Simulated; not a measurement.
**What DFT gives for CaTl3**

```
Ca Tl
1.0
     4.74636    0.00000    0.00000
     0.00000    4.74636    0.00000
     0.00000    0.00000    4.74636
Ca Tl
1 3
Cartesian
  0.0000 0.0000 0.0000
  0.0000 2.3732 2.3732
  2.3732 0.0000 2.3732
  2.3732 2.3732 0.0000
```

The numbers come from plane-wave PAW DFT: PBE, no spin polarisation, 420 eV, 7×7×7 Γ-centred k points, fermi-dirac occupations (width 0.0684 eV). Nothing was relaxed.

- Formation energy: -0.21 eV an atom against the elements' usual phases (free molecules for gases, crystals otherwise, with no correction for O₂ or N₂), so it is bound against them; other compounds may still compete. Relaxing would lower it.
- Electronic structure: It is a metal, with about 2.6 states/eV a cell as the mean within 0.25 eV of the Fermi level, mostly Tl p (74 %) and Tl s (13 %).
- Stress: The pressure is 3.5 GPa (compression positive), so with the atoms held at these fractions the cell would first expand.
- Charges: Bader charges in e: Ca +1.27, Tl -0.42. In the mean Ca gives up most and Tl takes most.
- Contacts: Ca–Tl at 3.36 Å: least valence density 0.09 e/Å³ and ELF 0.07 there. Tl–Tl at 3.36 Å: least valence density 0.14 e/Å³ and ELF 0.21 there. Both are smooth PAW fields, read partly inside the augmentation spheres.

Origin: a database entry at a rescaled volume.

Time and hardware: the run behind this (4 atoms in its input) took 19 s of wall time on one thread (processor not recorded). The program was a development build.
